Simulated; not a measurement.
EuN:

```
Eu N
1.0
     0.00000    2.50700    2.50700
     2.50700    0.00000    2.50700
     2.50700    2.50700    0.00000
Eu N
1 1
Cartesian
  0.0000 0.0000 0.0000
  2.5070 2.5070 2.5070
```

Base run:

```yaml
Program: an electronic-structure code
Functional: PBE
Potentials_or_basis: built-in PAW
Cutoff: "420 eV (not typed: the program's choice for these potentials)"
k_mesh: 8 × 8 × 8
Occupations: fermi-dirac, width 0.05 eV
Spin: collinear spin, ferromagnetic start
Starting_moments: "[1.8, 0.0] μB"
Fixed_moment: 1.8 μB
```

Its results: pressure -4.0 GPa; site moments Eu +1.93; N -0.10 μB.

Task: The run is repeated on the same cell with these changes: fixed moment from 1.8 μB to 7 μB; moments at the start from [1.8, 0.0] to [7.0, 0.0]. What comes out?

Result: Pressure 4.7 GPa; site moments Eu +6.36; N +0.23 μB.

Caveats: the total moment is fixed, so each spin has its own Fermi level; a cell with one magnetic atom can't hold antiferromagnetic order, which such compounds often take; the thresholds are loose for stress.

Run times: two timed runs behind this (PBE single point; inputs of 2 atoms) took 2 s of wall time each, on 2 threads of Arm Neoverse V2. Launch command: `dft run input.yaml --threads 2 --pin off --max-ram 5632MiB --backend cpu --events-out ev --progress --plain --runs-dir out`. The hosts were shared, and the program was a development build.
